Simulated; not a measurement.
# MgSe: the effect of target pressure

MgSe:

```
Se Mg
1.0
     0.00000    2.72550    2.72550
     2.72550    0.00000    2.72550
     2.72550    2.72550    0.00000
Se Mg
1 1
Direct
  0.50000 0.50000 0.50000
  0.00000 0.00000 0.00000
```

Alike in all runs:

| Item | Value |
| --- | --- |
| Program | unnamed code |
| Task | relaxation of cell and atoms |
| Functional | PBEsol |
| Potentials or basis | all-electron LAPW, scalar-relativistic |
| Basis error allowed | 0.001 eV/atom |
| k mesh | 8 × 8 × 8 |
| Occupations | fermi-dirac, width 0.05 eV |
| Spin | no spin polarisation |

Each run relaxes the cell or the atoms first.

Problem. One run gave: relaxed volume 18.92 Å³/atom; gap on the mesh 1.88 eV. Which target pressure did it use?
A. 20 GPa
B. 0 GPa
C. 5 GPa
D. 10 GPa
E. 30 GPa

Solution. C.

```tsv
target pressure	relaxed volume (Å³/atom)	gap on the mesh (eV)
0 GPa	20.23	1.78
5 GPa	18.92	1.88
10 GPa	17.94	1.96
20 GPa	16.51	2.08
30 GPa	15.49	2.18
```

Caveats: the volume moved by over 15 % (some runs).

A k mesh can miss the band edges.

Timing: 5 timed runs behind this (PBEsol cell relaxation; inputs of 2 atoms) took 8.6 to 19 s of wall time each (median 15 s), on one thread of Arm Neoverse V1. The hosts were shared, so the times are rough. The program was a development build.
